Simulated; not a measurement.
# NiCl2: the cost of one run

Computed with an electronic-structure code (DFT PBE+U (U = 4 eV, J = 0.7 eV on Ni d), plane waves, PAW, unless a step's input says otherwise).

## Step 1: Starting point

The structure is monoclinic, space group C2/m (No. 12). The conventional cell has a = 6.081 Å, b = 3.544 Å, c = 6.130 Å, α = 90.00°, β = 109.40°, γ = 90.00°. Ni (site symmetry 2/m) has 6 Cl at 2.49 to 2.50 Å as nearest neighbours. Around Cl (site symmetry m) lie 3 Ni at 2.49 to 2.50 Å.

Cell or atoms stand a little off a more symmetric structure (R-3m at a tolerance of 0.3 Å), so results at this geometry aren't those of that ideal crystal.

Structure file:

```cif
data_structure
_symmetry_space_group_name_H-M 'P 1'
_symmetry_Int_Tables_number 1
_cell_length_a 3.5189
_cell_length_b 3.5189
_cell_length_c 6.1300
_cell_angle_alpha 106.680
_cell_angle_beta 106.680
_cell_angle_gamma 60.463
_cell_volume 62.29
loop_
_atom_site_label
_atom_site_type_symbol
_atom_site_fract_x
_atom_site_fract_y
_atom_site_fract_z
_atom_site_occupancy
Ni1 Ni 0.00000 0.00000 0.00000 1
Cl1 Cl 0.25000 0.25000 0.75000 1
Cl2 Cl 0.75000 0.75000 0.25000 1
```

An earlier series on this cell reached its lowest free state from «ferromagnetic start, free, natural orbitals of the symmetric run filled by rank», perhaps among other starts.

## Step 2: Ferromagnetic start, free, default search

Contents of input.yaml:

```yaml
crystal:
  lattice:
    - [3.04036229, -1.77176472, 0.0]
    - [3.04036229, 1.77176472, 0.0]
    - [-2.0364219, 0.0, 5.78185781]
  atoms:
    - { symbol: Ni, position: [0.0, 0.0, 0.0], spin: 2.0 }
    - { symbol: Cl, position: [0.25, 0.25, 0.75] }
    - { symbol: Cl, position: [0.75, 0.75, 0.25] }
basis:
  ecutwfc: 420
  ecutrho_ratio: 4
kpoints:
  mp_grid: { grid: [6, 6, 4] }
hamiltonian:
  xc: pbe
  hubbard: { sites: [{ site: 0, l: d, u: 4.0, j: 0.7 }] }
scf:
  occupations: { method: gaussian, width: 0.05 }
output:
  forces: true
  stress: true
  eigenvalues: true
  populations: true
  hubbard: { sites: [{ site: 0, l: d }] }
magnetization:
  spin_polarized: true
```

Run with:

```sh
$ dft run input.yaml --threads 2 --pin off --max-ram 3072MiB --backend cpu --events-out ev --progress --plain --runs-dir out
```

**Question.** How long does this run take on 2 threads of Arm Neoverse V1, shared host, and how much memory does it need?

About 26 s, with a peak of 0.73 GiB.
